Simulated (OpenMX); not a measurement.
# MnAu in OpenMX: convergence with VNA

MnAu:

```xyz
2
Lattice="3.2078 0.0000 0.0000 0.0000 3.2078 0.0000 0.0000 0.0000 3.2078" Properties=species:S:1:pos:R:3 pbc="T T T"
Au    0.0666    0.0514   -0.0511
Mn    1.7266    1.4993    1.5364
```

The cell comes from a database or a generator and needn't be the stable form of this composition.

The cell isn't the ideal one: atoms moved at random, drawn with an rms of 0.15 Å.

| Quantity | Value |
| --- | --- |
| Program | OpenMX 3.8.5 |
| Task | convergence study |
| Functional | PBE |
| Potentials or basis | OpenMX 2013 PBE set, Au7.0-s3p2d2, Mn6.0-s2p2d1, grid cutoff 400 Ry |
| k mesh | 7 × 7 × 7 |
| Occupations | fermi-dirac, width 0.05 eV |
| Spin | collinear spin, ferromagnetic start |
| Starting moments | [0.0, 4.0] μB |

These are the settings of the first run; the series varies VNA, with any setting tied to it.

Hardware: 1 thread of Arm Neoverse V2 (shared host).

Question: The values tried are 1 3, 2 4, 3 6, 4 8, 5 10, 6 12, 6 16, loosest first. From which on does the largest site moment stay within 0.02 μB of the tightest run that finished?

Answer: From 2 4 on.

| VNA | energy less the tightest run, at zero smearing (meV/atom) | pressure (GPa) | largest force (eV/Å) | largest site moment (μB) | SCF cycles | CPU time (s) | peak memory (GiB) |
| --- | --- | --- | --- | --- | --- | --- | --- |
| 1 3 | 136.36 | 10.43 | 0.966 | 4.46 | 24 | 100 | 0.71 |
| 2 4 | 70.65 | 8.13 | 0.964 | 4.43 | 24 | 100 | 0.72 |
| 3 6 | 32.22 | 7.64 | 0.977 | 4.42 | 28 | 120 | 0.72 |
| 4 8 | 15.52 | 7.22 | 0.977 | 4.42 | 28 | 120 | 0.77 |
| 5 10 | 8.14 | 7.16 | 0.981 | 4.42 | 24 | 110 | 0.79 |
| 6 12 | 4.68 | 7.21 | 0.979 | 4.42 | 24 | 110 | 0.8 |
| 6 16 | 0.00 | 7.19 | 0.978 | 4.42 | 24 | 110 | 0.87 |

Against the tightest run, the pressure stays within 0.1 GPa from 4 8 on; the largest force stays within 0.005 eV/Å from 3 6 on. Not settled before the last step: the energy (to 1 meV/atom). The tightest run that finished is the yardstick and may itself not be fully converged.

Caveat, for the tightest run too: the transition metal has a single d function, too few for pressures, volumes and moments; the basis of atomic orbitals isn't converged, which shifts pressures, moduli and gaps. Spin-orbit coupling is left out, which matters for the levels of Au.
